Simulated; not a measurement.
# the Li-In system: a small convex hull

Computed with an electronic-structure code through its Python package.

The cells in order, each with its output:

```python
from collections import Counter
import warnings

import dft as az
import matplotlib.pyplot as plt
import numpy as np
from scipy.spatial import ConvexHull
```

```python
PHASES = {
    "LiIn3 Pm-3m": (
        [(4.49285, 0.0, 0.0), (0.0, 4.49285, 0.0), (0.0, 0.0, 4.49285)],
        [
            ("Li", (0.5, 0.5, 0.5)),
            ("In", (0.5, 0.0, 0.0)),
            ("In", (0.0, 0.5, 0.0)),
            ("In", (0.0, 0.0, 0.5)),
        ],
    ),
    "LiIn Fd-3m": (
        [(0.0, 3.393, 3.393), (3.393, 0.0, 3.393), (3.393, 3.393, 0.0)],
        [
            ("Li", (0.5, 0.5, 0.5)),
            ("Li", (0.75, 0.75, 0.75)),
            ("In", (0.0, 0.0, 0.0)),
            ("In", (0.25, 0.25, 0.25)),
        ],
    ),
    "Li3In I4/mmm": (
        [(-2.080731, 2.080731, 4.228079), (2.080731, -2.080731, 4.228079), (2.080731, 2.080731, -4.228079)],
        [
            ("Li", (0.75, 0.25, 0.5)),
            ("Li", (0.25, 0.75, 0.5)),
            ("Li", (0.5, 0.5, 0.0)),
            ("In", (0.0, 0.0, 0.0)),
        ],
    ),
    "Li": (
        [(-1.75465, 1.75465, 1.75465), (1.75465, -1.75465, 1.75465), (1.75465, 1.75465, -1.75465)],
        [
            ("Li", (0.0, 0.0, 0.0)),
        ],
    ),
    "In": (
        [(-1.62547, 1.62547, 2.4737), (1.62547, -1.62547, 2.4737), (1.62547, 1.62547, -2.4737)],
        [
            ("In", (0.0, 0.0, 0.0)),
        ],
    ),
}


def build(vectors, sites):
    crystal = az.Crystal(lattice=az.Lattice.of(vectors))
    for symbol, position in sites:
        crystal = crystal.atom(symbol, position)
    return crystal
```

```python
def compute(name, crystal):
    calc = (
        crystal.calculation()
        .scf(lower_state_search="off", algorithm="density_mixing")
        .functional("r2scan", dispersion="d3bj")
        .basis(620)
        .kpoints(spacing=0.26)
        .occupations("fermi_dirac", width=0.1)
    )
    calc = calc.relax(force_tolerance=0.01, max_steps=60, fix_cell=["shape"])
    return calc.run()
```

```python
def counts(outcome):
    return Counter(site.symbol for site in outcome.lattice.sites)
```

```python
def formation_energy(outcome, mu):
    n = counts(outcome)
    return (outcome.report["energy_sigma0_ev"] - sum(k * mu[element] for element, k in n.items())) / sum(n.values())

warnings.simplefilter("ignore")
```

```python
phases = {name: build(*cell) for name, cell in PHASES.items()}
```

```python
done = {name: compute(name, crystal) for name, crystal in phases.items()}
```

```python
references = {"Li": "Li", "In": "In"}
mu = {element: done[name].report["energy_sigma0_ev"] / len(done[name].lattice.sites) for element, name in references.items()}
points = sorted((counts(o)["In"] / len(o.lattice.sites), formation_energy(o, mu), name) for name, o in done.items())

xy = np.array([(x, e) for x, e, _ in points] + [(0.5, 10.0)])
hull = sorted(tuple(xy[i]) for i in ConvexHull(xy).vertices if xy[i, 1] < 5)
rows = [(name, x, e, e - np.interp(x, *zip(*hull))) for x, e, name in points]
print("     phase       x(In)  E_form (eV/atom)  above hull (eV/atom)")
for row in rows:
    print(f"{str(row[0]):>10}  {row[1]:10.3f}  {row[2]:16.4f}  {row[3]:20.4f}")
print("on the hull of these phases:", ", ".join(row[0] for row in rows if row[3] < 1e-6))
stable = [row for row in rows if row[3] < 1e-6]
plt.figure(figsize=(4.5, 3.2))
plt.plot([row[1] for row in stable], [row[2] for row in stable], "k-o")
plt.plot([row[1] for row in rows], [row[2] for row in rows], "r.")
plt.xlabel("fraction of In")
plt.ylabel("formation energy (eV/atom)")
plt.tight_layout()
plt.savefig("hull.png", dpi=100)
```

         phase       x(In)  E_form (eV/atom)  above hull (eV/atom)
            Li       0.000            0.0000                0.0000
    Li3In I4/mmm       0.250           -0.2998                0.0000
    LiIn Fd-3m       0.500           -0.3731                0.0000
    LiIn3 Pm-3m       0.750           -0.1884                0.0000
            In       1.000            0.0000                0.0000
    on the hull of these phases: Li, Li3In I4/mmm, LiIn Fd-3m, LiIn3 Pm-3m, In

Reading the output:
- The settings weren't tested for convergence.
- The dispersion term runs with damping parameters of another functional.
- Dispersion corrections can be off by several per cent in the lattices of metals, and by several GPa in the pressure at a fixed cell.
- For the metals among these phases the mesh is modest: differences between phases can be off by up to 40 meV an atom.
- Atoms and volume are relaxed with the cell's shape held, which in cells of lower than cubic symmetry can hide stresses and shift volumes.
- The cells come from databases of deposited and of computed structures, and not all need be stable phases.
- Differences under about 40 meV an atom lie within the error of mesh and functional, so such verdicts may flip; only the cells listed enter the hull.
- The script silences warnings, which a real study should read.
- Timing: 120 s on 1 thread of Arm Neoverse V2, on a shared host, peak memory 1 GiB.
